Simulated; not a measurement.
## CaClF: settings compared

Run with:

```bash
dft run input.yaml --threads 1 --pin off --max-ram 2560MiB --backend cpu --events-out ev --progress --plain --runs-dir out
```

The input file (plane waves):

```yaml
crystal:
  lattice:
    - [3.879591, 0.0, 0.0]
    - [0.0, 3.879591, 0.0]
    - [0.0, 0.0, 6.792771]
  atoms:
    - { symbol: Ca, position: [0.25, 0.25, 0.1962] }
    - { symbol: Ca, position: [0.75, 0.75, 0.8038] }
    - { symbol: Cl, position: [0.25, 0.25, 0.6432] }
    - { symbol: Cl, position: [0.75, 0.75, 0.3568] }
    - { symbol: F, position: [0.75, 0.25, 0.0] }
    - { symbol: F, position: [0.25, 0.75, 0.0] }
  symmetry: { tolerance: 0.0003 }
kpoints:
  mp_grid: { grid: [5, 5, 3], shift: [0, 0, 0] }
magnetization:
  spin_polarized: false
scf:
  occupations: { method: fermi_dirac }
hamiltonian:
  pseudopotentials: { kind: paw }
  xc: r2scan
basis:
  ecutwfc: 500
output:
  forces: true
  stress: true
  eigenvalues: true
```

Origin of the cell: a database entry, scaled a little.

The smearing width isn't typed, so it takes its default of 0.1 eV.

Output of this run (shortened):

```
SCF iter   1: F=—  HF=-7445.110383 eV  Δρ=7.91e-3  dr2=5.64e-2  dr2_τ=7.84e-2
SCF iter   2: F=—  HF=-7445.213778 eV  Δρ=3.53e-3  dr2=7.38e-3  dr2_τ=9.14e-4  defer=18
SCF iter   3: F=—  HF=-7445.212100 eV  Δρ=1.15e-3  dr2=1.07e-3  dr2_τ=9.44e-5  defer=18
SCF iter   4: F=—  HF=-7445.211907 eV  Δρ=2.76e-4  dr2=4.65e-5  dr2_τ=8.24e-6  defer=18
SCF iter   5: F=—  HF=-7445.211914 eV  Δρ=4.65e-5  dr2=1.67e-6  dr2_τ=2.39e-7  defer=18
SCF iter   6: F=—  HF=-7445.211914 eV  Δρ=1.08e-5  dr2=1.13e-7  dr2_τ=1.77e-8  defer=18
SCF iter   7: F=-7445.211914 eV  HF=-7445.211914 eV  Δρ=2.57e-6  dr2=6.75e-9  dr2_τ=3.93e-10
SCF 1 converged in 7 iterations: F = -7445.211914 eV  dr2 = 6.75e-9
SCF converged after 7 iterations
Free energy (F): -7445.211914 eV
Harris-Foulkes:  -7445.211914 eV  (|F-HF|=3.51e-10)
Internal energy: -7445.211914 eV  (E = F + TS)
E sigma→0 (E₀):  -7445.211914 eV
Fermi energy:    7.759618 eV
--- Per-component energies (eV) ---
  E_band       = -366.106821
  E_kinetic    = 1297.799213
  E_local      = -3213.844606  (includes V_loc(G=0)·N_el)
  E_nonlocal   = 327.680472
  E_hartree    = 1157.360091
  E_xc         = -644.507264
  E_vxc        = -894.945639  (∫ρ·V_xc dr)
  E_paw        = -3466.672101  (= ΣΔE_a)
  E_vpaw       = -251.856309  (= ΣTr[D̂ρ^β])
  E_aug_tail   = 0.002205  (compensation charges beyond the density's cutoff)
  E_vtau       = 54.334093  (kinetic-family band-sum trace: ∫τ·v_τ [+ j·A + Jᵃ·Aᵃ] dr)
  E_ewald      = -2902.252996
  E_core_change = -0.776927  (= ΣΔE_core)
  E_smearing   = -0.000000  (= −TS)
  Σ components = -7445.211914   (vs F -7445.211914, Δ=0.00e0)
--- Forces (eV/Å), atoms counted from 1 ---
  atom   1  Ca     0.000000     0.000000    -0.098522
  atom   2  Ca     0.000000     0.000000     0.098522
  atom   3  Cl    -0.000000     0.000000     0.063067
  atom   4  Cl    -0.000000     0.000000    -0.063067
  atom   5  F      0.000000     0.000000     0.000000
  atom   6  F      0.000000     0.000000     0.000000
  max |Σ_I F_I| component: 1.39e-17 eV/Å
--- Stress (GPa, compression-positive) ---
       -0.079368       0.000000       0.000000
        0.000000      -0.079368       0.000000
        0.000000       0.000000       0.073755
  P = ⅓ Tr σ = -0.0283 GPa (-0.283 kbar)
```

The same input was run again with these changes:

1. `hamiltonian.xc` r2scan → pbe; `scf.mixing.preconditioner` default → kerker
2. `accuracy` default → medium
3. `hamiltonian.dispersion` default → d3bjatm; `scf.mixing.preconditioner` default → ldos; `scf.occupations.method` fermi_dirac → gaussian; `scf.occupations.width` default → 0.001
4. `accuracy` default → 2.5; `scf.max_iter` default → 60

| run | end | SCF iterations | P (GPa) | max force component (eV/Å) | moment (μB) | ΔE(σ→0) (meV/atom) |
| --- | --- | --- | --- | --- | --- | --- |
| base | converged | 7 | -0.03 | 0.099 | – | 0 |
| 1 | converged | 7 | 2.08 | 0.021 | – | – |
| 2 | converged | 7 | -0.03 | 0.099 | – | 0.00 |
| 3 | converged | 7 | -0.84 | 0.100 | – | – |
| 4 | input refused | 0 | – | – | – | – |

Energies are compared only where functional, datasets, charge and starting cell are the same.

The base run ran for 7.2 s on 1 thread of Arm Neoverse V1, on a shared host, peak memory 0.53 GiB, from the program's own first density.
